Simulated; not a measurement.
LaP:

```xyz
2
Lattice="0.0000 3.0125 3.0125 3.0125 0.0000 3.0125 3.0125 3.0125 0.0000" Properties=species:S:1:pos:R:3 pbc="T T T"
La    0.0000    0.0000    0.0000
P     3.0125    3.0125    3.0125
```

Base run:

* Program: an electronic-structure code
* Functional: PBE0
* Potentials or basis: built-in PAW
* Cutoff: 420 eV (not typed: the program's choice for these potentials)
* k mesh: 5 × 5 × 5
* Occupations: fermi-dirac, width 0.05 eV
* Spin: no spin polarisation

Its results: band gap on the k mesh 0.83 eV, indirect (least direct gap 1.25 eV); pressure 1.2 GPa.

Q: After a change of settings the same cell gave: band gap on the k mesh 0.16 eV, indirect (least direct gap 0.44 eV); pressure 2.1 GPa. Which change was it?
A. functional from PBE0 to HSE06
B. functional from PBE0 to PBEsol
C. functional from PBE0 to r2SCAN; cutoff from 420 eV (not typed: the program's choice for these potentials) to 500 eV (not typed: the program's choice for these potentials)
D. functional from PBE0 to LDA

A: C.

PBE0 gives the wider gap, since exact exchange removes part of the self-interaction.

Caveats: the magnetic or orbital state may not be the lowest; spin-orbit coupling is left out, which moves the levels of the heavy elements; the PAW data sets come from PBE, with cores solved anew for the run's functional, which leaves a small shift of forces and pressure; odd divisions of the mesh miss points on the zone boundary, where band edges often lie, so the gap on the mesh can be too wide (some runs); the thresholds are loose for stress (some runs); the k mesh misses the band edges, so the gap on the mesh is wider than the one along the path (some runs).

Time and hardware: 6 timed runs behind this (inputs of 2 atoms) needed 1.4 s to 3.5 min of wall time each (median 13 s), on 2 threads of Arm Neoverse V1. For example: PBEsol band structure, 1.4 s; LDA band structure, 2 s; r2SCAN band structure, 3.4 s; PBE0 single point, 22 s; HSE06 band structure, 3.5 min. Launch command: `dft run input.yaml --threads 2 --pin off --max-ram 5632MiB --backend cpu --events-out ev --progress --plain --runs-dir out`. This isn't a like-for-like benchmark. The hosts were shared, and the program was a development build.
